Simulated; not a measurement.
CuPd:

```
Pd Cu
1.0
     1.35458    0.78207    4.21895
    -1.35458    0.78207    4.21895
     0.00000   -1.56413    4.21895
Pd Cu
1 1
Direct
  0.50000 0.50000 0.50000
  0.00000 0.00000 0.00000
```

The cell comes from a database or a generator and needn't be the stable form of this composition.

Program: an electronic-structure code. Alike in all runs: task band structure; cell as given; cutoff (eV) 286; smearing fermi-dirac 0.05 eV; basis error allowed 0.001 eV/atom.

Task: Order these runs on this cell by their pressure, lowest first.
A. level r2SCAN; potentials or basis all-electron LAPW, scalar-relativistic; spin off; k mesh 11 × 11 × 11
B. level PBEsol; potentials or basis all-electron LAPW, relativistic spinors; spin SOC, no magnetisation; k mesh 8 × 8 × 8
C. level LDA; potentials or basis all-electron LAPW, scalar-relativistic; spin off; k mesh 11 × 11 × 11

Result: C (-9.9 GPa), B (-3.7 GPa), A (-0.6 GPa).

Caveats: the k mesh is thin for a metal, which can move the energy by tens of meV per atom (some runs).

Not every run made on this cell is shown here.

Timing: 3 timed runs behind this (inputs of 2 atoms) needed 44 s to 5.2 min of wall time each, on one thread of various AMD EPYC and Intel Xeon processors. The hosts were shared with other jobs. The program was a development build.
